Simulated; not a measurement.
Input and command of a calculation (plane waves; scalar-relativistic PAW potentials unless the input names others):

```yaml
crystal:
  lattice:
    - [0.0, 2.7350468812, 2.7350468812]
    - [2.7350468812, 0.0, 2.7350468812]
    - [2.7350468812, 2.7350468812, 0.0]
  atoms:
    - { symbol: Si, position: [0.75, 0.75, 0.75] }
    - { symbol: Si, position: [0.5, 0.5, 0.5] }
basis:
  ecutwfc: 420
kpoints:
  mp_grid: { grid: [8, 8, 8] }
hamiltonian:
  xc: pbe96
scf:
  occupations: { method: gaussian, width: 0.02 }
  max_iter: 75
output:
  forces: true
  eigenvalues: true
  stress: true
```

```bash
dft run input.yaml --threads 4 --pin off --max-ram 8192MiB --backend cpu --events-out ev --progress --plain --runs-dir out
```

Problem. Will this input run?

Solution. The program refuses it, because of an unknown functional (hamiltonian.xc: "pbe" → "pbe96"). With the sound run's settings it is accepted.

Abridged log:
```
Error: YAML parse error: error: line 14 column 7: hamiltonian.xc: unknown variant `pbe96`, expected one of `lda`, `lda-pw`, `pw92`, `pbe`, `pbesol`, `rpbe`, `revpbe`, `blyp`, `pbe0`, `revpbe0`, `b3lyp`, `b3lyp5`, `hse06`, `wpbeh`, `hiss`, `lc_wpbe`, `cam_b3lyp`, `hf`, `r2scan`, `r2scanh`, `r2scan0`, `r2scan50`
  --> <input>:14:7
   |
12 |   mp_grid: { grid: [8, 8, 8] }
13 | hamiltonian:
14 |   xc: pbe96
   |       ^ hamiltonian.xc: unknown variant `pbe96`, expected one of `lda`, `lda-pw`, `pw92`, `pbe`, `pbesol`, `rpbe`, `revpbe`, `blyp`, `pbe0`, `revpbe0`, `b3lyp`, `b3lyp5`, `hse06`, `wpbeh`, `hiss`, `lc_wpbe`, `cam_b3lyp`, `hf`, `r2scan`, `r2scanh`, `r2scan0`, `r2scan50`
15 | scf:
16 |   occupations: { method: gaussian, width: 0.02 }
   |
```